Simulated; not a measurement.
**Electric field gradients in TaRu**

The calculation used DFT PBEsol, scalar-relativistic, plane waves, PAW. Plane waves to 420 eV; Γ-centred k mesh 14×14×12; Fermi-Dirac smearing of 0.15 eV. No spin polarisation.

Relaxed structure:
```yaml
crystal:
  lattice:
    - [3.02808, 0.00000, 0.00000]
    - [0.00000, 3.02808, 0.00000]
    - [0.00000, 0.00000, 3.38157]
  atoms:
    - { symbol: Ta, position: [0.50000, 0.50000, 0.50000] }
    - { symbol: Ru, position: [0.00000, 0.00000, 0.00000] }
```

In a metal these results depend on the k mesh and the smearing. Spin–orbit coupling is left out, which matters for gradients at heavy nuclei.

**Question.** Give V_zz (10²¹ V/m²) and the asymmetry η at each distinct site.

**Answer.**
```
       atom V_zz     η
Ta (atom 1)  1.95  0.00
Ru (atom 2)  2.57  0.00
```

Cost: 1 run of about 0.053 core-minutes, on AMD EPYC 9R45 (Zen 5) (shared hosts).